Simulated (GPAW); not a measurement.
# HfH2 (I4/mmm) in GPAW: single point with PBE

Aim: the single point of HfH2 with PBE.

All numbers are computed with GPAW 26.7.0; they aren't measurements. Logs are shortened: lines on timing, memory, paths and dates and some standing lists are left out, and cuts for length are marked. The log counts tension as positive stress, the text compression.

## (1) Starting point

It takes space group I4/mmm (No. 139, tetragonal). Conventional cell: a = 3.478 Å, b = 3.478 Å, c = 4.361 Å, α = 90.00°, β = 90.00°, γ = 90.00°. Around Hf (site symmetry 4/mmm) lie 8 H at 2.05 Å. Around H (site symmetry -4m2) lie 4 Hf at 2.05 Å and 2 H at 2.18 Å.

## (2) Single point, PBE

run.py reads:

```python
from ase.dft.bandgap import bandgap
from ase.io import read, write
from ase.units import Bohr, GPa
from gpaw import GPAW, PW
from gpaw.elf import elf_from_dft_calculation

atoms = read('POSCAR')

calc = GPAW(mode=PW(600),
            xc='PBE',
            kpts={'size': (11, 11, 11), 'gamma': True},
            occupations={'name': 'methfessel-paxton', 'order': 0, 'width': 0.05},
            nbands=18,
            convergence={'density': 1e-05, 'energy': 1e-05},
            maxiter=150,
            txt='gpaw.txt')
atoms.calc = calc
energy = atoms.get_potential_energy()
forces = atoms.get_forces()
stress = atoms.get_stress()
calc.write('gs.gpw')
write('result.traj', atoms)
print(f'Energy: {energy:.6f} eV')
print('Forces (eV/A):')
print(forces.round(4))
print('Stress (GPa):', (stress / GPa).round(3))
print('Fermi level:', round(calc.get_fermi_level(), 4), 'eV')
print(f'Gap: {bandgap(calc)[0]:.4f} eV, direct: {bandgap(calc, direct=True)[0]:.4f} eV')

# fields on the real-space grid
write('density.cube', atoms, data=calc.get_pseudo_density() * Bohr**3)
write('potential.cube', atoms, data=calc.get_electrostatic_potential())
write('elf.cube', atoms, data=elf_from_dft_calculation(calc).data)
```

POSCAR reads:

```
HfH2
1.0
   -1.7390000000      1.7390000000      2.1805000000
    1.7390000000     -1.7390000000      2.1805000000
    1.7390000000      1.7390000000     -2.1805000000
Hf H
1 2
Direct
    0.0000000000      0.0000000000      0.0000000000
    0.2500000000      0.7500000000      0.5000000000
    0.7500000000      0.2500000000      0.5000000000
```

Potentials or basis: GPAW PAW data sets (gpaw-data 1.2.1), pw.

On the command line:

```sh
> OMP_NUM_THREADS=1 python run.py
```

gpaw.txt:

```text
__  _  _
 | _ |_)|_||  |
 |__||  | ||/\| - 26.7.0

Input parameters:
  mode=PW(ecut=600.0),
  convergence={'density': 1e-05, 'energy': 1e-05},
  kpts=MonkhorstPack(size=(11, 11, 11), gamma=True),
  maxiter=150,
  nbands=18,
  occupations=Occupations(name='methfessel-paxton', order=0, width=0.05),
  xc=XC(name='PBE')

Diagonalizing LCAO Hamiltonian
Converting LCAO to pw mode

        H
            H
       Hf

Atoms  # Å, Bohr magnetons
|   | symbol |         x |        y |        z |    initial magnetic moments |
|---|--------|-----------|----------|----------|-----------------------------|
| 0 |     Hf |  0.000000 | 0.000000 | 0.000000 | ( 0.0000,  0.0000,  0.0000) |
| 1 |      H |  1.739000 | 0.000000 | 1.090250 | ( 0.0000,  0.0000,  0.0000) |
| 2 |      H | -0.000000 | 1.739000 | 1.090250 | ( 0.0000,  0.0000,  0.0000) |

Unit cell  # Å
| periodic |         x |         y |         z |  lengths |     angles |
|----------|-----------|-----------|-----------|----------|------------|
|      yes | -1.739000 |  1.739000 |  2.180500 | 3.286765 | 116.111787 |
|      yes |  1.739000 | -1.739000 |  2.180500 | 3.286765 | 116.111787 |
|      yes |  1.739000 |  1.739000 | -2.180500 | 3.286765 |  96.877802 |

Number of symmetries: 16
Symmetry operations  # r_c * U_cc + t_c -> r_c
|    | kind |            matrix            |
|----|------|------------------------------|
|  0 |  σ   |  1, 1, 1,  0, 0,-1,  0,-1, 0 |
|  1 |  C4  |  1, 1, 1,  0, 0,-1, -1, 0, 0 |
|  2 |  E   |  1, 0, 0,  0, 1, 0,  0, 0, 1 |
|  3 |  σ   |  1, 0, 0,  0, 1, 0, -1,-1,-1 |
|  4 |  σ   |  0, 1, 0,  1, 0, 0,  0, 0, 1 |
|  5 |  C2  |  0, 1, 0,  1, 0, 0, -1,-1,-1 |
|  6 |  C2  |  0, 0, 1, -1,-1,-1,  1, 0, 0 |
|  7 |  S4  |  0, 0, 1, -1,-1,-1,  0, 1, 0 |
|  8 |  C4  |  0, 0,-1,  1, 1, 1,  0,-1, 0 |
|  9 |  σ   |  0, 0,-1,  1, 1, 1, -1, 0, 0 |
| 10 |  σ   |  0,-1, 0, -1, 0, 0,  1, 1, 1 |
| 11 |  C2  |  0,-1, 0, -1, 0, 0,  0, 0,-1 |
| 12 |  C2  | -1, 0, 0,  0,-1, 0,  1, 1, 1 |
| 13 |  i   | -1, 0, 0,  0,-1, 0,  0, 0,-1 |
| 14 |  S4  | -1,-1,-1,  0, 0, 1,  1, 0, 0 |
| 15 |  C2  | -1,-1,-1,  0, 0, 1,  0, 1, 0 |

BZ-sampling:
  Number of BZ points: 1331
  Number of IBZ points: 126

  Monkhorst-Pack size: [11, 11, 11]
  Monkhorst-Pack shift: [0, 0, 0]

K-points  # in reciprocal-cell coordinates
|     |                                coordinates |     weight |
|-----|--------------------------------------------|------------|
|   0 | (  0.00000000,   0.00000000,   0.00000000) | 0.00075131 |
|   1 | (  0.09090909,  -0.09090909,   0.00000000) | 0.00300526 |
|   2 | (  0.09090909,  -0.09090909,   0.09090909) | 0.00300526 |
|   3 | (  0.09090909,   0.00000000,   0.00000000) | 0.00601052 |
|   4 | (  0.09090909,   0.09090909,  -0.09090909) | 0.00150263 |
|   5 | (  0.18181818,  -0.18181818,   0.00000000) | 0.00300526 |
|   6 | (  0.18181818,  -0.18181818,   0.09090909) | 0.00601052 |
|   7 | (  0.18181818,  -0.18181818,   0.18181818) | 0.00300526 |
|   8 | (  0.18181818,  -0.09090909,   0.00000000) | 0.01202104 |
|   9 | (  0.18181818,  -0.09090909,   0.09090909) | 0.00601052 |
| ... |                                            |            |
| 125 | (  0.45454545,   0.45454545,   0.45454545) | 0.00601052 |

Plane wave coefficients: 894
Cutoff: 600.0 eV

Spin-components: 1 (collinear spins)
Bands:           18
Projectors:      12
Spin-degeneracy: 2
Datatype:        complex128

Parallelization:
  kpt:    1
  domain: 1
  band:   1

Density:
  Valence electrons: 14.0
  Components: 1
  Grid points: [20 20 20]
  Charge: 0.0  # |e|

Potential:
  Grid points: [20 20 20]

species:
  Hf:
    name:    Hafnium
    Z:       72.0
    valence: 12
    core:    60
    charge:  0.0  # [|e|]
    compensation charges:
      type: gauss
      rc: 0.41  # [Å]
      lmax: 2
    cutoffs:
      filter: 2.36  # [Å]
      core: 4.02  # [Å]
    projectors
    | kind |    occ | energy [eV] | rcut [Å] |
    |------|--------|-------------|----------|
    |   5s |  2.000 |     -66.831 |    1.397 |
    |   6s |  2.000 |      -5.097 |    1.397 |
    |   5p |  6.000 |     -35.599 |    1.307 |
    |   6p |  0.000 |      -1.401 |    1.307 |
    |   5d |  2.000 |      -2.699 |    1.334 |
    |    d |        |      24.513 |    1.334 |

    Using partial waves for Hf as LCAO basis

  H:
    name:    Hydrogen
    Z:       1.0
    valence: 1
    core:    0
    charge:  0.0  # [|e|]
    compensation charges:
      type: gauss
      rc: 0.15  # [Å]
      lmax: 2
    cutoffs:
      filter: 0.85  # [Å]
      core: 0.53  # [Å]
    projectors
    | kind |    occ | energy [eV] | rcut [Å] |
    |------|--------|-------------|----------|
    |   1s |  1.000 |      -6.494 |    0.476 |
    |    s |        |      20.717 |    0.476 |
    |    p |        |       0.000 |    0.476 |

    Using partial waves for H as LCAO basis

Reference energy: -409911.095600  # eV

eigensolver:
  PPCG
  Converge bands: occupied
  niter=2

density mixing:
  MSR1-Mixer
  Pratt-step length: 0.05
  Maximum mixing coefficient: 0.75
  Old densities: 10
  SVD Regularization: 0.005
  Good broyden scale: 1.0
  Trust region scale: 1.0
  Backstep threshold: 4.0
  History deletion threshold: 6.0
  Fourier metric: weight=20.0, sigma=0.015

occupation numbers:
  Methfessel-Paxton:
    width: 0.0500  # eV
    order: 0

poisson solver:
  ecut: 4800.0  # eV

xc functional:
  name: PBE with 2 nearest neighbor stencil

convergence criteria:
- Maximum integral of absolute [dens]ity change: 1e-05 electrons / valence electron
- Maximum [total energy] change in last 3 cyles: 1e-05 eV / valence electron
- Maximum integral of absolute [eigenst]ate change: 4e-08 eV^2 / valence electron
maximum number of iterations: 150

SCF iterations
|iter     | |      energy | eigst |  dens |
|---------|-|-------------|-------|-------|
|iter:   1| |  -16.318649 | +0.01 |       |
|iter:   2| |  -16.219993 | -2.90 | -1.06 |
|iter:   3| |  -15.703352 | -1.69 | -1.10 |
|iter:   4| |  -15.706356 | -3.47 | -1.79 |
|iter:   5| |  -15.708203 | -4.17 | -2.25 |
|iter:   6| |  -15.708269 | -5.52 | -3.09 |
|iter:   7| |  -15.708276c| -6.58 | -3.59 |
|iter:   8| |  -15.708276c| -7.93c| -4.68 |
|iter:   9| |  -15.708276c| -8.57c| -5.38c|

Converged in 9 steps
Energy contributions relative to reference atoms: (reference = -409911.095600)

Energy contributions:
  Kinetic:          13.344750
  Coulomb:         -13.741640
  Zero:             -0.461927
  External:          0.000000
  Xc:              -14.849014
  Entropy:          -0.000890
  Spinorbit:         0.000000
  ----------------------------
  Free energy:     -15.708720
  Extrapolated:    -15.708276

dipole moment: (-6.290439, -6.290439, -7.887465)  # |e|*Ang

Fermi level: 9.829
Eigenvalues  # (at kpt = [0.000, 0.000, 0.000])
| band index |      eig [eV] | occ [0-2] |
|------------|---------------|-----------|
|          0 |       -52.591 |     2.000 |
|          1 |       -21.266 |     2.000 |
|          2 |       -21.266 |     2.000 |
|          3 |       -21.208 |     2.000 |
|          4 |        -1.498 |     2.000 |
|          5 |         8.374 |     2.000 |
[... 8 lines left out ...]
|         14 |        24.687 |     0.000 |
|         15 |        30.470 |     0.000 |
|        ... |               |           |
|         17 |        30.691 |     0.000 |

No gap
No difference between direct/indirect transitions

Forces  # eV/Ang
|        x |        y |        z |
|----------|----------|----------|
| -0.00000 | -0.00000 | -0.00000 |  # Hf   0
|  0.00000 | -0.00000 |  0.00000 |  # H    1
|  0.00000 | -0.00000 |  0.00000 |  # H    2

Stress tensor  # eV/Ang^3
|         x |         y |        z |
|-----------|-----------|----------|
| -0.000188 |  0.000000 | 0.000000 |
|  0.000000 | -0.000188 | 0.000000 |
|  0.000000 |  0.000000 | 0.003315 |

# Writing to gs.gpw (mode='')
```

Run time: 13 s. Hardware: 1 thread of AMD EPYC 9R45 (Zen 5), shared host; peak memory 0.19 GiB.

Results:

| Item | Value |
| --- | --- |
| Free energy | -15.7087 eV |
| Pressure | -0.2 GPa |
| Band gap on the k mesh | none (metal or under the smearing width) |

Stress tensor (GPa, compression positive):
```
 0.03  0.00  0.00
 0.00  0.03  0.00
 0.00  0.00 -0.53
```
